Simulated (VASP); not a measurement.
Runs of VASP 6.6.1 on AlP. All rows change the cell; the cell of one of them follows. The structure is hexagonal, space group P6_3mc (No. 186). The conventional cell has a = 3.748 Å, b = 3.748 Å, c = 6.151 Å, α = 90.00°, β = 90.00°, γ = 120.00°. Al (site symmetry 3m) has 4 P at 2.30 to 2.31 Å as nearest neighbours. P (site symmetry 3m) is surrounded by 4 Al at 2.30 to 2.31 Å. Measurements of this composition are mostly on another form, of space group No. 216.

```csv
cell,gap on the mesh (eV),pressure (GPa),largest force (eV/Å)
"strain -0.030 along x and y, -0.030 along z, atoms carried along",1.75,7.3,0.02
"strain -0.030 along x and y, +0.015 along z, atoms carried along",(a),(d),0.45
"strain +0.030 along x and y, -0.015 along z, atoms carried along",1.73,(c),(b)
"strain -0.015 along x and y, +0.030 along z, atoms carried along",1.97,-1.5,0.34
```

Alike in all rows: task single point; level LDA; potentials or basis VASP PAW LDA potentials, release 64 (Al, P); no spin polarisation; k mesh 9 × 9 × 4; cutoff (eV) 520; smearing gaussian 0.05 eV.

Q: Estimate the missing entries.

A: (a) 1.88; (b) 0.38; (c) -4.9; (d) 2.6.

Caveats: an odd mesh through Γ misses points on the zone boundary, where band edges often lie.

Run times: 4 timed runs behind this (LDA single point; inputs of 4 atoms) took 44 to 54 s of wall time each, on one MPI rank of AMD EPYC 7R43 (Zen 3). Launch command: `mpirun -np 1 vasp_std > vasp.out`. The hosts were shared with other jobs, which can slow a run.
